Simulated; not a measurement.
# AlGaAs2 (R3m): equation of state

How stiff is AlGaAs2 in PBEsol, and what volume does it want? The cell is scaled to several volumes.

Program: an electronic-structure code. These are calculated values, not measurements. Logs are shortened: lines on timing, memory, paths and dates and some standing lists are left out, and cuts for length are marked.

## 1. The structure

It takes space group R3m (No. 160, trigonal). The conventional cell has a = 4.011 Å, b = 4.011 Å, c = 19.638 Å, α = 90.00°, β = 90.00°, γ = 120.00°. As (site symmetry 3m) has 3 Al at 2.45 Å and 1 Ga at 2.46 Å as nearest neighbours. As (site symmetry 3m) is surrounded by 1 Al at 2.46 Å and 3 Ga at 2.46 Å. Ga (site symmetry 3m) is surrounded by 4 As at 2.46 Å. Al (site symmetry 3m) is surrounded by 4 As at 2.45 to 2.46 Å.

The cell comes from a database or a generator and needn't be the stable form of this composition.

## 2. Single point, PBEsol, 21.44 Å³/atom (volume scaled by 0.94)

Contents of input.yaml:

```yaml
crystal:
  lattice:
    - [1.964718079, 1.1343305118, 6.4122514576]
    - [-1.964718079, 1.1343305118, 6.4122514576]
    - [0.0, -2.2686610237, 6.4122514576]
  atoms:
    - { symbol: As, position: [0.37473107, 0.37473107, 0.37473107] }
    - { symbol: As, position: [0.87515576, 0.87515576, 0.87515576] }
    - { symbol: Ga, position: [0.49987105, 0.49987105, 0.49987105] }
    - { symbol: Al, position: [0.00024112, 0.00024112, 0.00024112] }
hamiltonian:
  xc: pbesol
  pseudopotentials: { kind: paw }
kpoints:
  mp_grid: { grid: [8, 8, 8] }
scf:
  occupations: { method: fermi_dirac, width: 0.05 }
output:
  forces: true
  stress: true
  eigenvalues: true
```

Potentials or basis: built-in PAW.

Command:

```console
dft run input.yaml --threads 2 --pin off --max-ram 5632MiB --backend cpu --events-out ev --progress --plain --runs-dir out
```

Output:

```text
Warning: RAYON_NUM_THREADS=2 ignored (pool sized by the plan → 2); use --threads N
basis.fft_grid_basis auto: the FFT boxes are laid along the combinations [[1, 0, -1], [0, 1, -1], [0, 0, 1]] of the cell's own vectors, 3.929, 3.929 and 6.802 Å long. The dense box has 27×27×48 points. Along the cell's own vectors, as sized, it would have 48×48×48, 3.16 times as many. Of the 6 symmetry operations that the crystal satisfies within crystal.symmetry.tolerance (time reversal apart; of a slab, those that keep its plane) the dense box along the cell's own vectors carries 6, and the one as laid loses 4 of those. basis.fft_grid_basis: typed keeps the cell's own vectors: state it where this run's energies or levels are differenced outside the engine with another run's, or held beside a run that keeps those vectors.
Engine: dft, aarch64-unknown-linux-gnu
Pseudopotentials: kind: paw
Pseudopotential: As, paw, valence charge 15, recommended cutoff 420 eV (normal), As.paw
Pseudopotential: Ga, paw, valence charge 13, recommended cutoff 420 eV (normal), Ga.paw
Pseudopotential: Al, paw, valence charge 3, recommended cutoff 420 eV (normal), Al.paw
Functional definition: PBEsol
  exchange = pbesol_x
  correlation = pbesol_c
Crystal: 4 atoms, lattice volume = 85.744 Å³
Basis set: ecut = 420 eV, 1701 PW (Γ), FFT grids on a1−a3, a2−a3, a3, exchange–correlation on 54×54×96 points (8 copies of the dense FFT grid, shifted against one another)
Bands: 28, of which v1, the nominal top of the filled ones, is band 23 counted from 1 (22 counted from 0)
Symmetry: 6 space group operations
Space group: R3m (ITA 160), of the structure as read, at distance tolerance 4.4e-5 Å
k-points: 65 of 512 (time reversal used)
Non-local potential: As, projectors of the file, l = 0: 2, l = 1: 2, l = 2: 3, l = 3: 1
Non-local potential: Ga, projectors of the file, l = 0: 2, l = 1: 2, l = 2: 3, l = 3: 1
Non-local potential: Al, projectors of the file, l = 0: 2, l = 1: 2, l = 2: 1
PAW form: soft (Blöchl's): semilocal exchange-correlation on the pseudo side does not see the compensation charge
PAW frozen core: As, regenerated for the run's functional, and the local potential with it (the file was generated under x = pbe(κ = 0.804, μ = 0.2195149727645171), c = pbe(β = 0.06672455060314922))
PAW frozen core: Ga, regenerated for the run's functional, and the local potential with it (the file was generated under x = pbe(κ = 0.804, μ = 0.2195149727645171), c = pbe(β = 0.06672455060314922))
PAW frozen core: Al, regenerated for the run's functional, and the local potential with it (the file was generated under x = pbe(κ = 0.804, μ = 0.2195149727645171), c = pbe(β = 0.06672455060314922))
PAW one-centre angular grid: As, 590 points (default); XC on 64 Gauss nodes
PAW one-centre angular grid: Ga, 590 points (default); XC on 64 Gauss nodes
PAW one-centre angular grid: Al, 110 points (default); XC on 64 Gauss nodes
Initial density: superposition of atomic densities (neutral atoms: chi_scale 0, normalization atom), corrected by the library's trained network
Initial wavefunctions: pseudopotential atomic-orbital guess
Functional: x = pbesol(κ = 0.804, μ = 0.12345679012345678), c = pbesol(β = 0.046)
SCF iter   1: F=—  HF=-13895.216927 eV  |F-HF|=—  |Δ(HF+E_count)|=         —  Δρ=2.89e-3  dr2=1.33e-2  ethr=1.77e-3  ⟨swp⟩=6.3  Hψ=7953  notcnv=0
preconditioner: auto → Resta (q_TF=auto, 2.459 Å⁻¹)  ε∞=3.6  [insulator: Δε(μ)=1.130 eV  Ē_g=12.742 eV  σ=0.050 eV  W_gap=1.00  n_scr=22 (ndim 8)  ℏωp=20.4 eV  f_vac=0.027  D(μ)=0.00/eV (n_scr^D=0)  ε∞_Penn≈3.6]
SCF iter   2: F=—  HF=-13895.211882 eV  |F-HF|=—  |Δ(HF+E_count)|=   5.05e-3  Δρ=1.59e-3  dr2=3.52e-3  ethr=2.90e-5  ⟨swp⟩=2.3  Hψ=3857  notcnv=0  defer=8
SCF iter   3: F=—  HF=-13895.211341 eV  |F-HF|=—  |Δ(HF+E_count)|=   5.41e-4  Δρ=5.63e-4  dr2=3.95e-4  ethr=7.66e-6  ⟨swp⟩=2.0  Hψ=2617  notcnv=0  defer=9
SCF iter   4: F=—  HF=-13895.211303 eV  |F-HF|=—  |Δ(HF+E_count)|=   3.88e-5  Δρ=2.27e-4  dr2=6.41e-5  ethr=8.59e-7  ⟨swp⟩=2.0  Hψ=2620  notcnv=0  defer=9
SCF iter   5: F=—  HF=-13895.211284 eV  |F-HF|=—  |Δ(HF+E_count)|=   1.88e-5  Δρ=1.12e-4  dr2=9.16e-6  ethr=1.39e-7  ⟨swp⟩=2.0  Hψ=2626  notcnv=0  defer=12
SCF iter   6: F=—  HF=-13895.211293 eV  |F-HF|=—  |Δ(HF+E_count)|=   8.91e-6  Δρ=1.81e-5  dr2=2.96e-7  ethr=1.99e-8  ⟨swp⟩=2.0  Hψ=2621  notcnv=0  defer=13
SCF iter   7: F=-13895.211293 eV  HF=-13895.211293 eV  |F-HF|=1.98e-8  |Δ(HF+E_count)|=   2.09e-7  Δρ=5.58e-6  dr2=2.29e-8  ethr=2.17e-10  ⟨swp⟩=7.9  Hψ=8486  notcnv=0
SCF 1 converged in 7 iterations: F = -13895.211293 eV  dr2 = 2.29e-8
SCF converged after 7 iterations
Free energy (F): -13895.211293 eV
Harris-Foulkes:  -13895.211293 eV  (|F-HF|=1.98e-8)
Internal energy: -13895.211293 eV  (E = F + TS)
E sigma→0 (E₀):  -13895.211293 eV
Entropy (-TS):   -0.000000 eV (-0.000 meV/atom)
Fermi energy:    8.444894 eV
--- Per-component energies (eV) ---
  E_band       = -564.305374
  E_kinetic    = 349.407094
  E_local      = -6269.103164  (includes V_loc(G=0)·N_el)
  E_nonlocal   = -899.614052
  E_hartree    = 3228.280742
  E_xc         = -266.888216
  E_vxc        = -247.923651  (∫ρ·V_xc dr)
  E_paw        = -5990.935201  (= ΣΔE_a)
  E_vpaw       = 46.370489  (= ΣTr[D̂ρ^β])
  E_aug_tail   = -0.000102  (compensation charges beyond the density's cutoff)
  E_ewald      = -4049.173367
  E_core_change = 2.814974  (= ΣΔE_core)
  E_smearing   = -0.000000  (= −TS)
  E_closure    = -0.000000  (closes the sum)
  Σ components = -13895.211293   (vs F -13895.211293, Δ=0.00e0)
--- Forces (eV/Å), atoms counted from 1 ---
  atom   1  As     0.00000000    -0.00000000     0.04290456
  atom   2  As    -0.00000000     0.00000000    -0.05050208
  atom   3  Ga    -0.00000000     0.00000000    -0.00354541
  atom   4  Al    -0.00000000    -0.00000000     0.01115855
  max |Σ_I F_I| component: 1.56e-5 eV/Å
--- Stress (GPa, compression-positive) ---
        4.835892       0.000000       0.000000
        0.000000       4.835892      -0.000000
        0.000000      -0.000000       4.860663
  P = ⅓ Tr σ = 4.8441 GPa (48.441 kbar)
--- Band table (eV; the first three rows and the last of 65) ---
  k-point 0: bands = ["-27.0672", "-27.0672", "-27.0440", "-27.0406", "-27.0406", "-26.9106", "-26.8966", "-26.8966", "-26.8777", "-26.8777", "-6.8719", "-6.8074", "-6.8074", "-6.7301", "-6.7301", "-4.8520", "-3.0722", "1.4312", "6.7764", "6.7764", "7.8242", "7.8498", "7.8498", "9.0152", "10.0186", "11.8762", "11.8762", "11.8809"]
  k-point 1: bands = ["-27.0673", "-27.0670", "-27.0439", "-27.0407", "-27.0406", "-26.9104", "-26.8967", "-26.8966", "-26.8777", "-26.8774", "-6.8726", "-6.8133", "-6.8025", "-6.7328", "-6.7297", "-4.6839", "-2.9688", "1.5627", "5.6442", "6.3964", "6.5723", "7.4600", "7.5526", "10.1490", "10.8795", "11.5996", "12.2393", "12.4411"]
  k-point 2: bands = ["-27.0673", "-27.0664", "-27.0435", "-27.0409", "-27.0406", "-26.9101", "-26.8970", "-26.8966", "-26.8777", "-26.8768", "-6.8821", "-6.8181", "-6.7916", "-6.7389", "-6.7278", "-4.2051", "-2.7128", "1.8258", "4.1707", "4.5695", "6.1783", "6.7528", "6.7798", "10.3620", "10.9216", "11.7549", "13.4306", "13.5054"]
  k-point 64: bands = ["-27.0672", "-27.0672", "-27.0440", "-27.0406", "-27.0406", "-26.9106", "-26.8966", "-26.8966", "-26.8777", "-26.8777", "-6.8747", "-6.8074", "-6.8074", "-6.7301", "-6.7301", "-4.3293", "-3.9662", "3.6447", "4.2742", "7.0653", "7.0653", "7.3734", "7.3734", "9.6511", "10.3676", "12.5499", "12.5499", "12.7226"]
```

Wall time 5.9 s (2 threads of Arm Neoverse V2, shared host); peak memory 0.41 GiB.

What came out:

| Item | Value |
| --- | --- |
| Free energy | -13895.2113 eV |
| Pressure | 4.8 GPa |
| Largest force | 0.051 eV/Å |
| Band gap on the k mesh | 1.17 eV, direct |

Caveat: the PAW data sets come from PBE, with cores solved anew for the run's functional, which leaves a small shift of forces and pressure.

## 3. Single point, PBEsol, 21.89 Å³/atom (volume scaled by 0.96)

input.yaml: that of step 2 with these lines changed.

```diff
@@ -2,5 +2,5 @@
   lattice:
-    - [1.964718079, 1.1343305118, 6.4122514576]
-    - [-1.964718079, 1.1343305118, 6.4122514576]
-    - [0.0, -2.2686610237, 6.4122514576]
+    - [1.9785545777, 1.142319018, 6.4574096458]
+    - [-1.9785545777, 1.142319018, 6.4574096458]
+    - [0.0, -2.2846380361, 6.4574096458]
   atoms:
```

Potentials or basis: built-in PAW.

Command:

```console
dft run input.yaml --threads 2 --pin off --max-ram 5632MiB --backend cpu --events-out ev --progress --plain --runs-dir out
```

It took 5.9 s on 2 threads of Arm Neoverse V2, shared host; peak memory 0.41 GiB.

Results (log left out):

```yaml
Free_energy: -13895.2558 eV
Pressure: 3.0 GPa
Largest_force: 0.047 eV/Å
Band_gap_on_the_k_mesh: 1.05 eV, direct
```

Caveat: the PAW data sets come from PBE, with cores solved anew for the run's functional, which leaves a small shift of forces and pressure.

## 4. Single point, PBEsol, 22.35 Å³/atom (volume scaled by 0.98)

input.yaml: that of step 3 with these lines changed.

```diff
@@ -2,5 +2,5 @@
   lattice:
-    - [1.9785545777, 1.142319018, 6.4574096458]
-    - [-1.9785545777, 1.142319018, 6.4574096458]
-    - [0.0, -2.2846380361, 6.4574096458]
+    - [1.9922002129, 1.1501973292, 6.5019449128]
+    - [-1.9922002129, 1.1501973292, 6.5019449128]
+    - [0.0, -2.3003946584, 6.5019449128]
   atoms:
@@ -21 +21,5 @@
   eigenvalues: true
+  write_density: true
+  write_potential: true
+  elf: true
+  volumetric_format: npy
```

Command:

```console
dft run input.yaml --threads 2 --pin off --max-ram 5632MiB --backend cpu --events-out ev --progress --plain --runs-dir out
```

Wall time 8.6 s (2 threads of Arm Neoverse V2, shared host); peak memory 0.42 GiB.

Results (log left out):

- Free energy: -13895.2803 eV
- Pressure: 1.3 GPa
- Largest force: 0.044 eV/Å
- Band gap on the k mesh: 0.93 eV, direct

Caveat: the PAW data sets come from PBE, with cores solved anew for the run's functional, which leaves a small shift of forces and pressure.

## 5. Single point, PBEsol, 22.80 Å³/atom

input.yaml: that of step 4 with these lines changed.

```diff
@@ -2,5 +2,5 @@
   lattice:
-    - [1.9922002129, 1.1501973292, 6.5019449128]
-    - [-1.9922002129, 1.1501973292, 6.5019449128]
-    - [0.0, -2.3003946584, 6.5019449128]
+    - [2.0056614335, 1.1579691685, 6.5458783057]
+    - [-2.0056614335, 1.1579691685, 6.5458783057]
+    - [0.0, -2.3159383371, 6.5458783057]
   atoms:
```

Command:

```console
dft run input.yaml --threads 2 --pin off --max-ram 5632MiB --backend cpu --events-out ev --progress --plain --runs-dir out
```

Run time: 8.8 s. Hardware: 2 threads of Arm Neoverse V2, shared host; peak memory 0.43 GiB.

Results (log left out):

```yaml
Free_energy: -13895.2871 eV
Pressure: -0.1 GPa
Largest_force: 0.040 eV/Å
Band_gap_on_the_k_mesh: 0.81 eV, direct
```

Caveat: the PAW data sets come from PBE, with cores solved anew for the run's functional, which leaves a small shift of forces and pressure.

## 6. Single point, PBEsol, 23.26 Å³/atom (volume scaled by 1.02)

input.yaml: that of step 5 with these lines changed.

```diff
@@ -2,5 +2,5 @@
   lattice:
-    - [2.0056614335, 1.1579691685, 6.5458783057]
-    - [-2.0056614335, 1.1579691685, 6.5458783057]
-    - [0.0, -2.3159383371, 6.5458783057]
+    - [2.0189443466, 1.165638062, 6.5892297565]
+    - [-2.0189443466, 1.165638062, 6.5892297565]
+    - [0.0, -2.3312761241, 6.5892297565]
   atoms:
```

Potentials or basis: built-in PAW.

Command:

```console
dft run input.yaml --threads 2 --pin off --max-ram 5632MiB --backend cpu --events-out ev --progress --plain --runs-dir out
```

Wall time 8.8 s (2 threads of Arm Neoverse V2, shared host); peak memory 0.43 GiB.

It converged, with:

- Free energy: -13895.2778 eV
- Pressure: -1.5 GPa
- Largest force: 0.036 eV/Å
- Band gap on the k mesh: 0.69 eV, direct

Caveat: the PAW data sets come from PBE, with cores solved anew for the run's functional, which leaves a small shift of forces and pressure.

## 7. Single point, PBEsol, 23.72 Å³/atom (volume scaled by 1.04)

input.yaml: that of step 6 with these lines changed.

```diff
@@ -2,5 +2,5 @@
   lattice:
-    - [2.0189443466, 1.165638062, 6.5892297565]
-    - [-2.0189443466, 1.165638062, 6.5892297565]
-    - [0.0, -2.3312761241, 6.5892297565]
+    - [2.0320547422, 1.1732073524, 6.6320181617]
+    - [-2.0320547422, 1.1732073524, 6.6320181617]
+    - [0.0, -2.3464147049, 6.6320181617]
   atoms:
```

Command:

```console
dft run input.yaml --threads 2 --pin off --max-ram 5632MiB --backend cpu --events-out ev --progress --plain --runs-dir out
```

It took 8.8 s on 2 threads of Arm Neoverse V2, shared host; peak memory 0.43 GiB.

Results (log left out):

```
Free energy            : -13895.2543 eV
Pressure               : -2.7 GPa
Largest force          : 0.031 eV/Å
Band gap on the k mesh : 0.58 eV, direct
```

Caveat: the PAW data sets come from PBE, with cores solved anew for the run's functional, which leaves a small shift of forces and pressure.

## 8. Single point, PBEsol, 24.17 Å³/atom (volume scaled by 1.06)

input.yaml: that of step 7 with these lines changed.

```diff
@@ -2,5 +2,5 @@
   lattice:
-    - [2.0320547422, 1.1732073524, 6.6320181617]
-    - [-2.0320547422, 1.1732073524, 6.6320181617]
-    - [0.0, -2.3464147049, 6.6320181617]
+    - [2.044998115, 1.1806802122, 6.6742614545]
+    - [-2.044998115, 1.1806802122, 6.6742614545]
+    - [0.0, -2.3613604244, 6.6742614545]
   atoms:
```

Command:

```console
dft run input.yaml --threads 2 --pin off --max-ram 5632MiB --backend cpu --events-out ev --progress --plain --runs-dir out
```

Wall time 8.9 s (2 threads of Arm Neoverse V2, shared host); peak memory 0.43 GiB.

The run converged. Its results:

```yaml
Free_energy: -13895.2179 eV
Pressure: -3.7 GPa
Largest_force: 0.027 eV/Å
Band_gap_on_the_k_mesh: 0.46 eV, direct
```

Caveat: the PAW data sets come from PBE, with cores solved anew for the run's functional, which leaves a small shift of forces and pressure.

## 9. Equation of state, PBEsol

Potentials or basis: built-in PAW.

This step only gathers the single runs of the series.

What came out:

```yaml
Equilibrium_volume: 22.76 Å³/atom
Bulk_modulus_at_fixed_shape_and_positions: 71 GPa
Pressure_derivative_of_the_bulk_modulus: 4.5
```

Energy against volume, from the lowest point:
```tsv
volume (Å³/atom)	energy (meV/atom)
21.436	18.95
21.892	7.83
22.348	1.69
22.804	0.00
23.260	2.31
23.716	8.20
24.172	17.30
```

Caveat: the cell was scaled at fixed shape and fractional positions, which overstates the stiffness of a crystal with free parameters, most of all of layers and chains.
